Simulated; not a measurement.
The system is CoTe2 (Mattagamite).

```
Te Co
1.0
     5.30100    0.00000    0.00000
     0.00000    6.29800    0.00000
     0.00000    0.00000    3.88200
Te Co
4 2
Direct
  0.72000 0.14000 0.50000
  0.78000 0.64000 0.00000
  0.28000 0.86000 0.50000
  0.22000 0.36000 0.00000
  0.50000 0.50000 0.50000
  0.00000 0.00000 0.00000
```

| Property | Result |
| --- | --- |
| Program | unnamed code |
| Task | relaxation of cell and atoms |
| Functional | RPBE |
| Potentials or basis | built-in PAW |
| Cutoff | 420 eV (not typed: the program's choice for these potentials) |
| k mesh | 5 × 4 × 7 |
| Occupations | fermi-dirac, width 0.05 eV |
| Spin | collinear spin, ferromagnetic start |
| Starting moments | [0.0, 0.0, 0.0, 0.0, 2.0, 2.0] μB |

At the start: volume 21.60 Å³/atom.

Problem. Where does the relaxation end?

Solution. It ends after 7 steps and the volume is 22.80 Å³/atom (+5.6 %); space group Pnnm (No. 58, to 0.05 Å); moment 1.71 μB per cell.

Step by step:
```tsv
step	energy change (eV)	largest force (eV/Å)	volume (Å³)
1	0.0000	0.3005	129.60
2	-0.0998	0.1670	136.77
3	-0.1109	0.0051	136.66
4	-0.1110	0.0077	136.77
5	-0.1134	0.0077	136.77
6	-0.1134	0.0002	136.80
7	-0.1134	0.0002	136.80
```

Final structure:
```xyz
6
Lattice="5.3824 0.0000 0.0000 0.0000 6.4058 0.0000 0.0000 0.0000 3.9676" Properties=species:S:1:pos:R:3 pbc="T T T"
Te    3.9058    0.8744    1.9838
Te    4.1678    4.0773    0.0000
Te    1.4766    5.5314    1.9838
Te    1.2146    2.3285    0.0000
Co    2.6912    3.2029    1.9838
Co    0.0000    0.0000    0.0000
```

Caveat: the plane-wave basis is chosen anew once the cell has moved, so the energies of steps on either side of that aren't comparable; the PAW data sets come from PBE, with cores solved anew for the run's functional, which leaves a small shift of forces and pressure.

Run time: the RPBE cell relaxation behind this (6 atoms in its input) took 2.1 min (wall time) on 2 threads of AMD EPYC 7R13 (Zen 3), with a peak memory of 0.78 GiB. Launch command: `dft run input.yaml --threads 2 --pin off --max-ram 5632MiB --backend cpu --events-out ev --progress --plain --runs-dir out`. The host was shared, and the program was a development build.
